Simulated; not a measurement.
Level of theory: DFT PBE, scalar-relativistic, plane waves, PAW. All cells share a 420 eV cutoff and Γ-centred k meshes spaced at most about 0.3 Å⁻¹ (about 0.25 or finer for metals, 2π included). No spin polarisation.

All energies are static (0 K, no zero-point motion).

Two relaxed structures of Ca₂Bi:

A.

```yaml
crystal:
  lattice:
    - [0.00000, 3.78432, 3.78432]
    - [3.78432, 0.00000, 3.78432]
    - [3.78432, 3.78432, 0.00000]
  atoms:
    - { symbol: Ca, position: [0.75000, 0.75000, 0.75000] }
    - { symbol: Ca, position: [0.25000, 0.25000, 0.25000] }
    - { symbol: Bi, position: [0.50000, 0.50000, 0.50000] }
```

B.

```yaml
crystal:
  lattice:
    - [-2.43145, 2.43145, 8.51548]
    - [2.43145, -2.43145, 8.51548]
    - [2.43145, 2.43145, -8.51548]
  atoms:
    - { symbol: Ca, position: [0.50000, 0.00000, 0.50000] }
    - { symbol: Ca, position: [0.00000, 0.50000, 0.50000] }
    - { symbol: Ca, position: [0.32628, 0.32628, 0.00000] }
    - { symbol: Ca, position: [0.67372, 0.67372, 0.00000] }
    - { symbol: Bi, position: [0.13650, 0.13650, 0.00000] }
    - { symbol: Bi, position: [0.86350, 0.86350, 0.00000] }
```

Problem. Which is lower in energy, and by how much?

Solution. B is lower, by 122 meV/atom. A has the fluorite type, space group Fm-3m (No. 225), 36.1 Å³/atom and no gap on its mesh; B has space group I4/mmm (No. 139), 33.6 Å³/atom and no gap. Counting all near atoms (those within 1.25 times the shortest distance at each site; a plus sign parts nearer from farther groups; a slash parts the counts of unlike sites), A has Ca 4+6, Bi 8 and B has Ca 9/8+4, Bi 9. The denser one is the lower, and pressure would at first widen the difference. In A, Ca has 4 Bi at 3.28 Å and 6 Ca at 3.78 Å; around Bi lie 8 Ca at 3.28 Å. In B, Ca on a site of symmetry mmm is surrounded by 4 Bi at 3.36 Å, 4 Ca at 3.44 Å and 4 Ca at 3.83 Å; around Ca on a site of symmetry 4mm lie 1 Bi at 3.23 Å, 4 Bi at 3.50 Å and 4 Ca at 3.83 Å; Bi has 9 Ca at 3.23–3.50 Å. Origin: A, invented; B, reached from a cell as deposited in COD, among other starts.

These runs have no spin–orbit coupling, which can matter for Bi. Cells relaxed within their symmetry can be saddle points.
